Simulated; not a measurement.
Predict the output of the script below (the DFT code, driven from Python).

Input file `bahg2.cif`:
```cif
data_BaHg2
_cell_length_a 6.673188
_cell_length_b 6.673188
_cell_length_c 6.673188
_cell_angle_alpha 134.41304
_cell_angle_beta 102.62545
_cell_angle_gamma 94.68039
_symmetry_space_group_name_H-M 'P 1'
_symmetry_Int_Tables_number 1
loop_
_symmetry_equiv_pos_as_xyz
'x, y, z'
loop_
_atom_site_label
_atom_site_type_symbol
_atom_site_fract_x
_atom_site_fract_y
_atom_site_fract_z
Ba1 Ba    0.250945    0.500945    0.750000
Ba2 Ba    0.749055    0.499055    0.250000
Hg3 Hg    0.165104    0.166358    0.998746
Hg4 Hg    0.834896    0.833642    0.001254
Hg5 Hg    0.332388    0.833642    0.498746
Hg6 Hg    0.667612    0.166358    0.501254
```

Script `plan.py`:
```python
'''What the engine would do for BaHg2, without solving.'''

import dft as az
from ase.io import read

XC = 'pbesol'
KMESH = (5, 5, 5)
OCCUPATIONS = 'fermi_dirac'
WIDTH_EV = 0.1


def main() -> None:
    atoms = read('bahg2.cif')
    xtal = az.Crystal.from_ase(atoms)

    calc = (
        xtal.calculation()
        .functional(XC)
        .pseudopotentials('paw')
        .kpoints(*KMESH)
        .occupations(OCCUPATIONS, width=WIDTH_EV)
    )
    session = calc.session()
    print('features:', ', '.join(session.active_features))
    print('SCF threshold (eV):', session.dr2_threshold)
    planned = session.plan(dry_run=True)
    told = planned.describe()
    for name in ('ecut_ev', 'ecutrho_ev', 'n_bands', 'nominal_top_band', 'n_pw_range', 'fft_dense', 'fft_smooth', 'n_sym_ops', 'cell_volume_ang3'):
        print(f'{name:18s} {told[name]}')
    print('irreducible k-points and weights')
    for k, weight in zip(told.kpoints_frac, told.kweights):
        print(f'  {k[0]:8.4f} {k[1]:8.4f} {k[2]:8.4f}  {weight:.5f}')


if __name__ == '__main__':
    main()
```

Running `python plan.py` prints:
```text
DeckWarning: basis.ecutwfc = 420 eV, auto-derived from the records' recommended cutoffs: set by Ba (normal level)
features: AnyPaw, Paw, PbeFamilyXc, FractionalOccupations
SCF threshold (eV): 1e-07
ecut_ev            420.0
ecutrho_ev         1680.0
n_bands            57
nominal_top_band   50
n_pw_range         [3787, 3827]
fft_dense          [45, 45, 45]
fft_smooth         [45, 45, 45]
n_sym_ops          8
cell_volume_ang3   195.0569344371315
irreducible k-points and weights
    0.0000   0.0000   0.0000  0.00800
    0.0000   0.0000   0.2000  0.03200
    0.0000   0.0000   0.4000  0.03200
    0.0000   0.2000   0.0000  0.03200
    0.0000   0.2000   0.2000  0.06400
    0.0000   0.2000   0.4000  0.06400
    0.0000   0.2000  -0.4000  0.06400
    0.0000   0.2000  -0.2000  0.03200
    0.0000   0.4000   0.0000  0.03200
    0.0000   0.4000   0.2000  0.06400
    0.0000   0.4000   0.4000  0.06400
    0.0000   0.4000  -0.4000  0.03200
    0.0000   0.4000  -0.2000  0.06400
    0.2000   0.2000   0.2000  0.06400
    0.2000   0.2000  -0.2000  0.01600
    0.2000   0.4000  -0.4000  0.03200
    0.2000   0.4000  -0.2000  0.03200
    0.2000  -0.4000   0.4000  0.03200
    0.2000  -0.4000  -0.4000  0.06400
    0.2000  -0.4000  -0.2000  0.03200
    0.2000  -0.2000   0.2000  0.01600
    0.2000  -0.2000   0.4000  0.03200
    0.2000  -0.2000  -0.4000  0.03200
    0.2000  -0.2000  -0.2000  0.01600
    0.4000   0.4000  -0.4000  0.01600
    0.4000  -0.4000   0.4000  0.01600
    0.4000  -0.4000  -0.4000  0.01600
```
(Warnings from the package without file and line.)

The structure comes from a database and needn't be a stable phase.

Timing: the run behind this (6 atoms in its input) took 1.4 s of wall time on one thread of Intel Xeon Platinum 8259CL (Skylake/Cascade Lake). The host was shared with other jobs. The program was a development build.
